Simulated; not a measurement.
The system is Hf2Cu.

```
Hf Cu
1.0
    -1.58475    1.58475    5.56665
     1.58475   -1.58475    5.56665
     1.58475    1.58475   -5.56665
Hf Cu
2 1
Direct
  0.66000 0.66000 0.00000
  0.34000 0.34000 0.00000
  0.00000 0.00000 0.00000
```

Base run:

```yaml
Program: an electronic-structure code
Functional: PBE
Potentials_or_basis: built-in PAW
Cutoff: "420 eV (not typed: the program's choice for these potentials)"
k_mesh: 12 × 12 × 12
Occupations: gaussian, width 0.02 eV
Spin: no spin polarisation
```

Its results: band gap on the k mesh none (metal or under the smearing width); pressure 2.2 GPa; largest force 0.698 eV/Å.

The run is repeated on the same cell with these changes: functional from PBE to LDA; occupations from gaussian, width 0.02 eV to gaussian, width 0.1 eV. What comes out?

Band gap on the k mesh none (metal or under the smearing width); pressure -7.4 GPa; largest force 0.644 eV/Å.

Caveats: the PAW data sets come from PBE, with cores solved anew for the run's functional, which leaves a small shift of forces and pressure (some runs).

Wall-clock times with 3 atoms in the input: PBE single point, 18 s; LDA single point, 19 s. They ran on one thread of Intel Xeon at 2.3 GHz. Each time covers all that its run computed. The hosts were shared, and the program was a development build.
